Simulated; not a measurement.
The system is Mn.

```
CELL_PARAMETERS angstrom
2.48365 0.00000 0.00000
-1.24182 2.15090 0.00000
0.00000 0.00000 4.02620
ATOMIC_POSITIONS crystal
Mn 0.33333 0.66667 0.25000
Mn 0.66667 0.33333 0.75000
```

This isn't the form of Mn at room conditions, which is a 58-atom cubic cell.

| Item | Value |
| --- | --- |
| Program | unnamed code |
| Task | relaxation of cell and atoms |
| Functional | PBEsol0 |
| Potentials or basis | built-in PAW |
| Cutoff | 420 eV (not typed: the program's choice for these potentials) |
| k mesh | 6 × 6 × 4 |
| Occupations | fermi-dirac, width 0.05 eV |
| Spin | collinear spin, ferromagnetic start |
| Starting moments | [4.0, 4.0] μB |

At the start: volume 10.75 Å³/atom.

Task: Where does the relaxation end?

Result: It ends after 8 steps and the volume is 9.88 Å³/atom (-8.2 %); space group P6_3/mmc (No. 194, to 0.05 Å); moment 0.11 μB per cell.

The path:
```tsv
step	energy change (eV)	largest force (eV/Å)	volume (Å³)
1	0.0000	0.0000	21.51
2	-0.1469	0.0000	20.19
3	-0.1580	0.0000	19.67
4	-0.1582	0.0000	19.75
5	-0.1582	0.0000	19.75
6	-0.1560	0.0000	19.75
7	-0.1560	0.0000	19.75
8	-0.1560	0.0000	19.75
```

Final structure:
```
Mn
1.0
     2.40870    0.00000    0.00000
    -1.20435    2.08599    0.00000
     0.00000    0.00000    3.93077
Mn
2
Direct
  0.33333 0.66667 0.25000
  0.66667 0.33333 0.75000
```

Caveat: the k mesh is coarse (spacing up to 0.49 Å⁻¹), so the values aren't converged, least of all with exact exchange; the magnetic or orbital state may not be the lowest; the plane-wave basis is chosen anew once the cell has moved, so the energies of steps on either side of that aren't comparable; the moment fell far below its start of 4 μB, so a state of higher moment may lie lower in energy; the PAW data sets come from PBE, with cores solved anew for the run's functional, which leaves a small shift of forces and pressure; the starting moments weren't kept.
